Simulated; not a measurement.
Simulated. Plane-wave DFT: an element X is put into a periodic supercell of the crystal below and the atoms relax. X is one of the candidates, and is told by the neutral defect's formation energy over the elements (uncorrected), its moments where the run had spin, and its relaxed neighbours, eight at most.

```
cell
1.0
     2.7562    1.5913    4.8457
    -2.7562    1.5913    4.8457
     0.0000   -3.1826    4.8457
In O
4 6
Direct
  0.6426 0.6426 0.6426
  0.8574 0.8574 0.8574
  0.3574 0.3574 0.3574
  0.1426 0.1426 0.1426
  0.0459 0.7500 0.4541
  0.7500 0.4541 0.0459
  0.4541 0.0459 0.7500
  0.9541 0.2500 0.5459
  0.5459 0.9541 0.2500
  0.2500 0.5459 0.9541
```

host atoms in supercell: 40
functional: PBEsol
wave cutoff: 420 eV
k mesh: 2, 2, 2
k shift: 0.5, 0.5, 0.5 mesh steps
gaussian smearing: 0.02 eV
start displacement: 0 angstrom
electrons started on: no chosen atoms
candidate elements: S, Cl, Mn, Fe, Se, Hf
found formation energy: 3.254 eV
found largest move from host sites: 0.289 angstrom

```json
{"supercell vector": "A", "supercell times a (host cell vectors)": "-1", "supercell times b (host cell vectors)": "1", "supercell times c (host cell vectors)": "1"}
{"supercell vector": "B", "supercell times a (host cell vectors)": "1", "supercell times b (host cell vectors)": "-1", "supercell times c (host cell vectors)": "1"}
{"supercell vector": "C", "supercell times a (host cell vectors)": "1", "supercell times b (host cell vectors)": "1", "supercell times c (host cell vectors)": "-1"}
```

| change element | change kind | change place a (host cell vectors) | change place b (host cell vectors) | change place c (host cell vectors) |
| --- | --- | --- | --- | --- |
| X | on O | 0.0459 | 0.75 | 0.4541 |

```json
{"found neighbour element": "In", "found neighbour distance (angstrom)": "2.344"}
{"found neighbour element": "In", "found neighbour distance (angstrom)": "2.344"}
{"found neighbour element": "In", "found neighbour distance (angstrom)": "2.459"}
{"found neighbour element": "In", "found neighbour distance (angstrom)": "2.459"}
{"found neighbour element": "O", "found neighbour distance (angstrom)": "2.961"}
{"found neighbour element": "O", "found neighbour distance (angstrom)": "2.961"}
```

Which element is X?

S.

Caveats: the atoms kept the symmetry of the start, so a distorted state could lie lower; the supercell is small.

Cost: 4 timed runs behind this (inputs of 10 to 40 atoms) needed 2.1 to 43 s of wall time each, on 8 threads of AMD EPYC 7B13 (Zen 3). Among them: PBEsol single point (40 atoms), 2.1 s; PBEsol cell relaxation (10 atoms), 9.2 s; PBEsol relaxation (40 atoms), 43 s. Launch command: `dft run input.yaml --threads 8 --pin off --max-ram 16384MiB --backend cpu --events-out ev --progress --plain --runs-dir out`. This isn't a like-for-like benchmark. The machines were shared with other jobs. The program was a development build.
